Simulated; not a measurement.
The system is Mn3Si.

```xyz
4
Lattice="0.0000 2.8610 2.8610 2.8610 0.0000 2.8610 2.8610 2.8610 0.0000" Properties=species:S:1:pos:R:3 pbc="T T T"
Mn    4.2915    4.2915    4.2915
Mn    1.4305    1.4305    1.4305
Mn    2.8610    2.8610    2.8610
Si    0.0000    0.0000    0.0000
```

Alike in all runs: program unnamed; functional PBE; potentials or basis built-in PAW; cutoff 420 eV (not typed: the program's choice for these potentials); k mesh 8 × 8 × 8; occupations fermi-dirac, width 0.05 eV.

Starts and where they ended:

```tsv
start	free energy over the lowest (meV/atom)	net moment (μB)	site or absolute moments (μB)	gap
no spin polarisation	143.9	-	-	none (metal or under the smearing width)
collinear spin, ferromagnetic start of up to 4 μB	0.0	1.01	Mn -0.84, +2.59; Si +0.04	none (metal or under the smearing width)
collinear spin, ferrimagnetic start of up to 4 μB	0.0	1.01	Mn -0.84, +2.59; Si +0.04	none (metal or under the smearing width)
collinear spin, antiferromagnetic start of up to 4 μB	0.0	1.01	Mn -0.84, +2.59; Si +0.04	none (metal or under the smearing width)
collinear spin, random start of up to 0.91 μB	0.0	1.01	Mn -0.84, +2.59; Si +0.04	none (metal or under the smearing width)
```

Allowing spin polarisation gains 144 meV/atom. A still lower state may exist.

Caveats: the starting moments weren't kept (some runs).

Cost: 5 timed runs behind this (PBE single point; inputs of 4 atoms) took 2.2 to 27 s of wall time each (median 18 s), on 2 threads of Arm Neoverse N1. Launch command: `dft run input.yaml --threads 2 --pin off --max-ram 5632MiB --backend cpu --events-out ev --progress --plain --runs-dir out`. The hosts were shared with other jobs. The program was a development build.
